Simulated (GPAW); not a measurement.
# Bi (Im-3m) in GPAW: notebook

One crystal, Bi, is run at these levels: PBE+D3(BJ), PBE+D4; tasks: relaxation of cell and atoms.

Program: GPAW 26.7.0. These are calculated values, not measurements. Logs are shortened: lines on timing, memory, paths and dates and some standing lists are left out, and cuts for length are marked. The log counts tension as positive stress, the text compression.

## 1. Starting point

Symmetry: Im-3m, No. 229, cubic system. Conventional cell: a = 3.963 Å, b = 3.963 Å, c = 3.963 Å, α = 90.00°, β = 90.00°, γ = 90.00°. Bi (site symmetry m-3m) is surrounded by 8 Bi at 3.43 Å.

This isn't the form of Bi at room conditions, which is rhombohedral.

## 2. Relaxation of cell and atoms, PBE+D3(BJ), target pressure 1 GPa, at which the enthalpy is minimised

Input file run.py:

```python
from ase.calculators.mixing import SumCalculator
from ase.filters import FrechetCellFilter
from ase.io import read, write
from ase.optimize import LBFGS
from ase.units import GPa
from dftd3.ase import DFTD3
from gpaw import GPAW, PW

atoms = read('POSCAR')

calc = GPAW(mode=PW(600),
            xc='PBE',
            kpts={'size': (9, 9, 9), 'gamma': True},
            occupations={'name': 'fermi-dirac', 'width': 0.05},
            nbands=15,
            convergence={'density': 1e-05, 'forces': 0.0001},
            maxiter=150,
            txt='gpaw.txt')
atoms.calc = SumCalculator([calc, DFTD3(method='pbe', damping='d3bj')])
opt = LBFGS(FrechetCellFilter(atoms, scalar_pressure=1 * GPa), trajectory='relax.traj', logfile='-')
done = opt.run(fmax=0.02, steps=40)
calc.write('gs.gpw')
write('result.traj', atoms)
print('Converged:', done)
print('Cell:', atoms.cell.cellpar().round(4))
print('Volume:', round(atoms.get_volume(), 4))
print(atoms.get_scaled_positions().round(5))
```

Input file POSCAR:

```
Bi
1.0
   -1.9814305318      1.9814305318      1.9814305318
    1.9814305318     -1.9814305318      1.9814305318
    1.9814305318      1.9814305318     -1.9814305318
Bi
1
Direct
    0.0000000000      0.0000000000      0.0000000000
```

Potentials or basis: GPAW PAW data sets (gpaw-data 1.2.1), pw.

Launch:

```sh
$ OMP_NUM_THREADS=1 python run.py
```

gpaw.txt:

```text
__  _  _
 | _ |_)|_||  |
 |__||  | ||/\| - 26.7.0

Input parameters:
  mode=PW(ecut=600.0),
  convergence={'density': 1e-05, 'forces': 0.0001},
  kpts=MonkhorstPack(size=(9, 9, 9), gamma=True),
  maxiter=150,
  nbands=15,
  occupations=Occupations(name='fermi-dirac', width=0.05),
  xc=XC(name='PBE')

Diagonalizing LCAO Hamiltonian
Converting LCAO to pw mode

       Bi

Atoms  # Å, Bohr magnetons
|   | symbol |        x |        y |        z |    initial magnetic moments |
|---|--------|----------|----------|----------|-----------------------------|
| 0 |     Bi | 0.000000 | 0.000000 | 0.000000 | ( 0.0000,  0.0000,  0.0000) |

Unit cell  # Å
| periodic |         x |         y |         z |  lengths |     angles |
|----------|-----------|-----------|-----------|----------|------------|
|      yes | -1.981431 |  1.981431 |  1.981431 | 3.431938 | 109.471221 |
|      yes |  1.981431 | -1.981431 |  1.981431 | 3.431938 | 109.471221 |
|      yes |  1.981431 |  1.981431 | -1.981431 | 3.431938 | 109.471221 |

Number of symmetries: 48
Symmetry operations  # r_c * U_cc + t_c -> r_c
|    | kind |            matrix            |
|----|------|------------------------------|
|  0 |  σ   |  1, 1, 1,  0, 0,-1,  0,-1, 0 |
|  1 |  C4  |  1, 1, 1,  0, 0,-1, -1, 0, 0 |
|  2 |  C2  |  1, 1, 1,  0,-1, 0,  0, 0,-1 |
|  3 |  S6  |  1, 1, 1,  0,-1, 0, -1, 0, 0 |
|  4 |  S6  |  1, 1, 1, -1, 0, 0,  0, 0,-1 |
|  5 |  C4  |  1, 1, 1, -1, 0, 0,  0,-1, 0 |
|  6 |  E   |  1, 0, 0,  0, 1, 0,  0, 0, 1 |
|  7 |  σ   |  1, 0, 0,  0, 1, 0, -1,-1,-1 |
|  8 |  σ   |  1, 0, 0,  0, 0, 1,  0, 1, 0 |
|  9 |  C3  |  1, 0, 0,  0, 0, 1, -1,-1,-1 |
| 10 |  C3  |  1, 0, 0, -1,-1,-1,  0, 1, 0 |
| 11 |  σ   |  1, 0, 0, -1,-1,-1,  0, 0, 1 |
| 12 |  σ   |  0, 1, 0,  1, 0, 0,  0, 0, 1 |
| 13 |  C2  |  0, 1, 0,  1, 0, 0, -1,-1,-1 |
| 14 |  C3  |  0, 1, 0,  0, 0, 1,  1, 0, 0 |
| 15 |  S4  |  0, 1, 0,  0, 0, 1, -1,-1,-1 |
| 16 |  S4  |  0, 1, 0, -1,-1,-1,  1, 0, 0 |
| 17 |  C3  |  0, 1, 0, -1,-1,-1,  0, 0, 1 |
| 18 |  C3  |  0, 0, 1,  1, 0, 0,  0, 1, 0 |
| 19 |  S4  |  0, 0, 1,  1, 0, 0, -1,-1,-1 |
| 20 |  σ   |  0, 0, 1,  0, 1, 0,  1, 0, 0 |
| 21 |  C3  |  0, 0, 1,  0, 1, 0, -1,-1,-1 |
| 22 |  C2  |  0, 0, 1, -1,-1,-1,  1, 0, 0 |
| 23 |  S4  |  0, 0, 1, -1,-1,-1,  0, 1, 0 |
| 24 |  C4  |  0, 0,-1,  1, 1, 1,  0,-1, 0 |
| 25 |  σ   |  0, 0,-1,  1, 1, 1, -1, 0, 0 |
| 26 |  S6  |  0, 0,-1,  0,-1, 0,  1, 1, 1 |
| 27 |  C2  |  0, 0,-1,  0,-1, 0, -1, 0, 0 |
| 28 |  C4  |  0, 0,-1, -1, 0, 0,  1, 1, 1 |
| 29 |  S6  |  0, 0,-1, -1, 0, 0,  0,-1, 0 |
| 30 |  S6  |  0,-1, 0,  1, 1, 1,  0, 0,-1 |
| 31 |  C4  |  0,-1, 0,  1, 1, 1, -1, 0, 0 |
| 32 |  C4  |  0,-1, 0,  0, 0,-1,  1, 1, 1 |
| 33 |  S6  |  0,-1, 0,  0, 0,-1, -1, 0, 0 |
| 34 |  σ   |  0,-1, 0, -1, 0, 0,  1, 1, 1 |
| 35 |  C2  |  0,-1, 0, -1, 0, 0,  0, 0,-1 |
| 36 |  C2  | -1, 0, 0,  1, 1, 1,  0, 0,-1 |
| 37 |  S6  | -1, 0, 0,  1, 1, 1,  0,-1, 0 |
| 38 |  S6  | -1, 0, 0,  0, 0,-1,  1, 1, 1 |
| 39 |  C2  | -1, 0, 0,  0, 0,-1,  0,-1, 0 |
| 40 |  C2  | -1, 0, 0,  0,-1, 0,  1, 1, 1 |
| 41 |  i   | -1, 0, 0,  0,-1, 0,  0, 0,-1 |
| 42 |  S4  | -1,-1,-1,  1, 0, 0,  0, 1, 0 |
| 43 |  C3  | -1,-1,-1,  1, 0, 0,  0, 0, 1 |
[... 144 lines left out ...]
Fermi level: 7.684
Eigenvalues  # (at kpt = [0.000, 0.000, 0.000])
| band index |      eig [eV] | occ [0-2] |
|------------|---------------|-----------|
|          0 |       -15.582 |     2.000 |
|          1 |       -15.582 |     2.000 |
|          2 |       -15.582 |     2.000 |
|          3 |       -15.454 |     2.000 |
|          4 |       -15.454 |     2.000 |
|          5 |        -5.774 |     2.000 |
|          6 |        12.753 |     0.000 |
|          7 |        12.753 |     0.000 |
|          8 |        12.753 |     0.000 |
|          9 |        16.913 |     0.000 |
|         10 |        18.218 |     0.000 |
|         11 |        18.218 |     0.000 |
|         12 |        18.218 |     0.000 |
|         13 |        19.289 |     0.000 |
|         14 |        19.289 |     0.000 |

No gap
No difference between direct/indirect transitions

Stress tensor  # eV/Ang^3
|         x |         y |         z |
|-----------|-----------|-----------|
| -0.004689 |  0.000000 |  0.000000 |
|  0.000000 | -0.004689 | -0.000000 |
|  0.000000 | -0.000000 | -0.004689 |

Forces  # eV/Ang
|        x |       y |        z |
|----------|---------|----------|
| -0.00000 | 0.00000 | -0.00000 |  # Bi   0

Interpolating wave functions to new cell

       Bi

Atoms  # Å, Bohr magnetons
|   | symbol |         x |        y |         z |    initial magnetic moments |
|---|--------|-----------|----------|-----------|-----------------------------|
| 0 |     Bi | -0.000000 | 0.000000 | -0.000000 | ( 0.0000,  0.0000,  0.0000) |

Unit cell  # Å
| periodic |         x |         y |         z |  lengths |     angles |
|----------|-----------|-----------|-----------|----------|------------|
|      yes | -1.966006 |  1.966006 |  1.966006 | 3.405222 | 109.471221 |
|      yes |  1.966006 | -1.966006 |  1.966006 | 3.405222 | 109.471221 |
|      yes |  1.966006 |  1.966006 | -1.966006 | 3.405222 | 109.471221 |

Number of symmetries: 48
Symmetry operations  # r_c * U_cc + t_c -> r_c
|    | kind |            matrix            |
|----|------|------------------------------|
|  0 |  σ   |  1, 1, 1,  0, 0,-1,  0,-1, 0 |
|  1 |  C4  |  1, 1, 1,  0, 0,-1, -1, 0, 0 |
|  2 |  C2  |  1, 1, 1,  0,-1, 0,  0, 0,-1 |
|  3 |  S6  |  1, 1, 1,  0,-1, 0, -1, 0, 0 |
|  4 |  S6  |  1, 1, 1, -1, 0, 0,  0, 0,-1 |
|  5 |  C4  |  1, 1, 1, -1, 0, 0,  0,-1, 0 |
|  6 |  E   |  1, 0, 0,  0, 1, 0,  0, 0, 1 |
|  7 |  σ   |  1, 0, 0,  0, 1, 0, -1,-1,-1 |
|  8 |  σ   |  1, 0, 0,  0, 0, 1,  0, 1, 0 |
|  9 |  C3  |  1, 0, 0,  0, 0, 1, -1,-1,-1 |
| 10 |  C3  |  1, 0, 0, -1,-1,-1,  0, 1, 0 |
| 11 |  σ   |  1, 0, 0, -1,-1,-1,  0, 0, 1 |
| 12 |  σ   |  0, 1, 0,  1, 0, 0,  0, 0, 1 |
| 13 |  C2  |  0, 1, 0,  1, 0, 0, -1,-1,-1 |
| 14 |  C3  |  0, 1, 0,  0, 0, 1,  1, 0, 0 |
| 15 |  S4  |  0, 1, 0,  0, 0, 1, -1,-1,-1 |
| 16 |  S4  |  0, 1, 0, -1,-1,-1,  1, 0, 0 |
| 17 |  C3  |  0, 1, 0, -1,-1,-1,  0, 0, 1 |
| 18 |  C3  |  0, 0, 1,  1, 0, 0,  0, 1, 0 |
| 19 |  S4  |  0, 0, 1,  1, 0, 0, -1,-1,-1 |
| 20 |  σ   |  0, 0, 1,  0, 1, 0,  1, 0, 0 |
| 21 |  C3  |  0, 0, 1,  0, 1, 0, -1,-1,-1 |
| 22 |  C2  |  0, 0, 1, -1,-1,-1,  1, 0, 0 |
| 23 |  S4  |  0, 0, 1, -1,-1,-1,  0, 1, 0 |
| 24 |  C4  |  0, 0,-1,  1, 1, 1,  0,-1, 0 |
| 25 |  σ   |  0, 0,-1,  1, 1, 1, -1, 0, 0 |
| 26 |  S6  |  0, 0,-1,  0,-1, 0,  1, 1, 1 |
| 27 |  C2  |  0, 0,-1,  0,-1, 0, -1, 0, 0 |
| 28 |  C4  |  0, 0,-1, -1, 0, 0,  1, 1, 1 |
| 29 |  S6  |  0, 0,-1, -1, 0, 0,  0,-1, 0 |
| 30 |  S6  |  0,-1, 0,  1, 1, 1,  0, 0,-1 |
| 31 |  C4  |  0,-1, 0,  1, 1, 1, -1, 0, 0 |
| 32 |  C4  |  0,-1, 0,  0, 0,-1,  1, 1, 1 |
| 33 |  S6  |  0,-1, 0,  0, 0,-1, -1, 0, 0 |
| 34 |  σ   |  0,-1, 0, -1, 0, 0,  1, 1, 1 |
| 35 |  C2  |  0,-1, 0, -1, 0, 0,  0, 0,-1 |
| 36 |  C2  | -1, 0, 0,  1, 1, 1,  0, 0,-1 |
| 37 |  S6  | -1, 0, 0,  1, 1, 1,  0,-1, 0 |
| 38 |  S6  | -1, 0, 0,  0, 0,-1,  1, 1, 1 |
| 39 |  C2  | -1, 0, 0,  0, 0,-1,  0,-1, 0 |
| 40 |  C2  | -1, 0, 0,  0,-1, 0,  1, 1, 1 |
| 41 |  i   | -1, 0, 0,  0,-1, 0,  0, 0,-1 |
| 42 |  S4  | -1,-1,-1,  1, 0, 0,  0, 1, 0 |
| 43 |  C3  | -1,-1,-1,  1, 0, 0,  0, 0, 1 |
[... 144 lines left out ...]
Fermi level: 8.010
Eigenvalues  # (at kpt = [0.000, 0.000, 0.000])
| band index |      eig [eV] | occ [0-2] |
|------------|---------------|-----------|
|          0 |       -15.311 |     2.000 |
|          1 |       -15.311 |     2.000 |
|          2 |       -15.311 |     2.000 |
|          3 |       -15.173 |     2.000 |
|          4 |       -15.173 |     2.000 |
|          5 |        -5.650 |     2.000 |
|          6 |        13.215 |     0.000 |
|          7 |        13.215 |     0.000 |
|          8 |        13.215 |     0.000 |
|          9 |        17.511 |     0.000 |
|         10 |        18.517 |     0.000 |
|         11 |        18.517 |     0.000 |
|         12 |        18.517 |     0.000 |
|         13 |        19.730 |     0.000 |
|         14 |        19.730 |     0.000 |

No gap
No difference between direct/indirect transitions

Stress tensor  # eV/Ang^3
|         x |         y |         z |
|-----------|-----------|-----------|
| -0.013383 | -0.000000 | -0.000000 |
| -0.000000 | -0.013383 | -0.000000 |
| -0.000000 | -0.000000 | -0.013383 |

Forces  # eV/Ang
|       x |       y |        z |
|---------|---------|----------|
| 0.00000 | 0.00000 | -0.00000 |  # Bi   0

Interpolating wave functions to new cell

       Bi

Atoms  # Å, Bohr magnetons
|   | symbol |         x |        y |         z |    initial magnetic moments |
|---|--------|-----------|----------|-----------|-----------------------------|
| 0 |     Bi | -0.000000 | 0.000000 | -0.000000 | ( 0.0000,  0.0000,  0.0000) |

Unit cell  # Å
| periodic |         x |         y |         z |  lengths |     angles |
|----------|-----------|-----------|-----------|----------|------------|
|      yes | -1.948034 |  1.948034 |  1.948034 | 3.374094 | 109.471221 |
|      yes |  1.948034 | -1.948034 |  1.948034 | 3.374094 | 109.471221 |
|      yes |  1.948034 |  1.948034 | -1.948034 | 3.374094 | 109.471221 |

Number of symmetries: 48
Symmetry operations  # r_c * U_cc + t_c -> r_c
|    | kind |            matrix            |
|----|------|------------------------------|
|  0 |  σ   |  1, 1, 1,  0, 0,-1,  0,-1, 0 |
|  1 |  C4  |  1, 1, 1,  0, 0,-1, -1, 0, 0 |
|  2 |  C2  |  1, 1, 1,  0,-1, 0,  0, 0,-1 |
|  3 |  S6  |  1, 1, 1,  0,-1, 0, -1, 0, 0 |
|  4 |  S6  |  1, 1, 1, -1, 0, 0,  0, 0,-1 |
|  5 |  C4  |  1, 1, 1, -1, 0, 0,  0,-1, 0 |
|  6 |  E   |  1, 0, 0,  0, 1, 0,  0, 0, 1 |
|  7 |  σ   |  1, 0, 0,  0, 1, 0, -1,-1,-1 |
|  8 |  σ   |  1, 0, 0,  0, 0, 1,  0, 1, 0 |
|  9 |  C3  |  1, 0, 0,  0, 0, 1, -1,-1,-1 |
| 10 |  C3  |  1, 0, 0, -1,-1,-1,  0, 1, 0 |
| 11 |  σ   |  1, 0, 0, -1,-1,-1,  0, 0, 1 |
| 12 |  σ   |  0, 1, 0,  1, 0, 0,  0, 0, 1 |
| 13 |  C2  |  0, 1, 0,  1, 0, 0, -1,-1,-1 |
| 14 |  C3  |  0, 1, 0,  0, 0, 1,  1, 0, 0 |
| 15 |  S4  |  0, 1, 0,  0, 0, 1, -1,-1,-1 |
| 16 |  S4  |  0, 1, 0, -1,-1,-1,  1, 0, 0 |
| 17 |  C3  |  0, 1, 0, -1,-1,-1,  0, 0, 1 |
| 18 |  C3  |  0, 0, 1,  1, 0, 0,  0, 1, 0 |
| 19 |  S4  |  0, 0, 1,  1, 0, 0, -1,-1,-1 |
| 20 |  σ   |  0, 0, 1,  0, 1, 0,  1, 0, 0 |
| 21 |  C3  |  0, 0, 1,  0, 1, 0, -1,-1,-1 |
| 22 |  C2  |  0, 0, 1, -1,-1,-1,  1, 0, 0 |
| 23 |  S4  |  0, 0, 1, -1,-1,-1,  0, 1, 0 |
| 24 |  C4  |  0, 0,-1,  1, 1, 1,  0,-1, 0 |
| 25 |  σ   |  0, 0,-1,  1, 1, 1, -1, 0, 0 |
| 26 |  S6  |  0, 0,-1,  0,-1, 0,  1, 1, 1 |
| 27 |  C2  |  0, 0,-1,  0,-1, 0, -1, 0, 0 |
| 28 |  C4  |  0, 0,-1, -1, 0, 0,  1, 1, 1 |
| 29 |  S6  |  0, 0,-1, -1, 0, 0,  0,-1, 0 |
| 30 |  S6  |  0,-1, 0,  1, 1, 1,  0, 0,-1 |
| 31 |  C4  |  0,-1, 0,  1, 1, 1, -1, 0, 0 |
| 32 |  C4  |  0,-1, 0,  0, 0,-1,  1, 1, 1 |
| 33 |  S6  |  0,-1, 0,  0, 0,-1, -1, 0, 0 |
| 34 |  σ   |  0,-1, 0, -1, 0, 0,  1, 1, 1 |
| 35 |  C2  |  0,-1, 0, -1, 0, 0,  0, 0,-1 |
| 36 |  C2  | -1, 0, 0,  1, 1, 1,  0, 0,-1 |
| 37 |  S6  | -1, 0, 0,  1, 1, 1,  0,-1, 0 |
| 38 |  S6  | -1, 0, 0,  0, 0,-1,  1, 1, 1 |
| 39 |  C2  | -1, 0, 0,  0, 0,-1,  0,-1, 0 |
| 40 |  C2  | -1, 0, 0,  0,-1, 0,  1, 1, 1 |
| 41 |  i   | -1, 0, 0,  0,-1, 0,  0, 0,-1 |
| 42 |  S4  | -1,-1,-1,  1, 0, 0,  0, 1, 0 |
| 43 |  C3  | -1,-1,-1,  1, 0, 0,  0, 0, 1 |
[... 144 lines left out ...]
Fermi level: 8.394
Eigenvalues  # (at kpt = [0.000, 0.000, 0.000])
| band index |      eig [eV] | occ [0-2] |
|------------|---------------|-----------|
|          0 |       -14.988 |     2.000 |
|          1 |       -14.988 |     2.000 |
|          2 |       -14.988 |     2.000 |
|          3 |       -14.837 |     2.000 |
|          4 |       -14.837 |     2.000 |
|          5 |        -5.504 |     2.000 |
|          6 |        13.771 |     0.000 |
|          7 |        13.771 |     0.000 |
|          8 |        13.771 |     0.000 |
|          9 |        18.234 |     0.000 |
|         10 |        18.874 |     0.000 |
|         11 |        18.874 |     0.000 |
|         12 |        18.874 |     0.000 |
|         13 |        20.262 |     0.000 |
|         14 |        20.262 |     0.000 |

No gap
No difference between direct/indirect transitions

Stress tensor  # eV/Ang^3
|         x |         y |         z |
|-----------|-----------|-----------|
| -0.024490 |  0.000000 | -0.000000 |
|  0.000000 | -0.024490 |  0.000000 |
| -0.000000 |  0.000000 | -0.024490 |

Forces  # eV/Ang
|        x |       y |        z |
|----------|---------|----------|
| -0.00000 | 0.00000 | -0.00000 |  # Bi   0

# Writing to gs.gpw (mode='')
```

It took 23 s on 1 thread of Arm Neoverse V1, shared host; peak memory 0.16 GiB.

Results:

```
Free energy                                            : -5.0689 eV
Relaxed volume                                         : 29.57 Å³/atom
Relaxed cell                                           : a = 3.374 Å, b = 3.374 Å, c = 3.374 Å, α = 109.47°, β = 109.47°, γ = 109.47°
Space group after relaxing (to 0.05 Å)                 : Im-3m (No. 229)
Energy change on relaxing (the enthalpy is what falls) : -3.6 meV/atom
Ionic steps                                            : 3
Pressure after relaxing                                : 1.1 GPa
Band gap on the k mesh                                 : none (metal or under the smearing width)
Dispersion energy per atom                             : -0.532 eV
```

Step by step:
```tsv
step	energy change (eV)	largest force (eV/Å)	pressure (GPa)	volume (Å³)
1	0.0000	0.0000	-1.82	31.12
2	-0.0052	0.0000	-0.56	30.40
3	-0.0036	0.0000	1.05	29.57
```

Final structure:
```
CELL_PARAMETERS angstrom
-1.94803 1.94803 1.94803
1.94803 -1.94803 1.94803
1.94803 1.94803 -1.94803
ATOMIC_POSITIONS crystal
Bi 0.00000 0.00000 0.00000
```

Caveat: the real-space grid changes only in steps as the cell moves; spin-orbit coupling is left out, which moves the levels of the heavy elements; pairwise dispersion overbinds metals, which lowers pressure and volume.

## 3. Relaxation of cell and atoms, PBE+D4

Input file run.py:

```python
from ase import Atoms
from ase.calculators.mixing import SumCalculator
from ase.filters import FrechetCellFilter
from ase.io import write
from ase.optimize import BFGS
from dftd4.ase import DFTD4
from gpaw import GPAW, PW

atoms = Atoms(['Bi'],
              cell=[[-1.9814305318, 1.9814305318, 1.9814305318],
                    [1.9814305318, -1.9814305318, 1.9814305318],
                    [1.9814305318, 1.9814305318, -1.9814305318]],
              scaled_positions=[[0.0, 0.0, 0.0]],
              pbc=True)

calc = GPAW(mode=PW(600),
            xc='PBE',
            kpts={'size': (9, 9, 9), 'gamma': True},
            occupations={'name': 'fermi-dirac', 'width': 0.05},
            nbands=15,
            convergence={'density': 1e-05, 'forces': 0.0001},
            maxiter=150,
            txt='gpaw.txt')
atoms.calc = SumCalculator([calc, DFTD4(method='pbe')])
opt = BFGS(FrechetCellFilter(atoms), trajectory='relax.traj', logfile='-')
done = opt.run(fmax=0.02, steps=40)
calc.write('gs.gpw')
write('result.traj', atoms)
print('Converged:', done)
print('Cell:', atoms.cell.cellpar().round(4))
print('Volume:', round(atoms.get_volume(), 4))
print(atoms.get_scaled_positions().round(5))
```

Potentials or basis: GPAW PAW data sets (gpaw-data 1.2.1), pw.

Launch:

```sh
$ OMP_NUM_THREADS=1 python run.py
```

Run time: 24 s. Hardware: 1 thread of Arm Neoverse V1, shared host; peak memory 0.16 GiB.

The run converged. Its results:

```
Free energy                            : -5.1119 eV
Relaxed volume                         : 30.08 Å³/atom
Relaxed cell                           : a = 3.393 Å, b = 3.393 Å, c = 3.393 Å, α = 109.47°, β = 109.47°, γ = 109.47°
Space group after relaxing (to 0.05 Å) : Im-3m (No. 229)
Energy gained by relaxing              : 5.6 meV/atom
Ionic steps                            : 3
Pressure after relaxing                : 0.0 GPa
Band gap on the k mesh                 : none (metal or under the smearing width)
Dispersion energy per atom             : -0.565 eV
```

The path:
```
step  energy change (eV)  largest force (eV/Å)  pressure (GPa)  volume (Å³)
   1              0.0000                0.0000           -1.83        31.12
   2             -0.0041                0.0000           -1.02        30.65
   3             -0.0056                0.0000            0.03        30.08
```

Final structure:
```yaml
crystal:
  lattice:
    - [-1.95921, 1.95921, 1.95921]
    - [1.95921, -1.95921, 1.95921]
    - [1.95921, 1.95921, -1.95921]
  atoms:
    - { symbol: Bi, position: [0.00000, 0.00000, 0.00000] }
```

Levels at points of the mesh, in eV from the Fermi level:
```tsv
k point	band 3	band 4	band 5	band 6	band 7	band 8	band 9	band 10	band 11
(0.00, 0.00, 0.00)	-23.34	-23.20	-23.20	-13.75	5.27	5.27	5.27	9.63	10.50
```

Caveat: the real-space grid changes only in steps as the cell moves; spin-orbit coupling is left out, which moves the levels of the heavy elements; pairwise dispersion overbinds metals, which lowers pressure and volume.
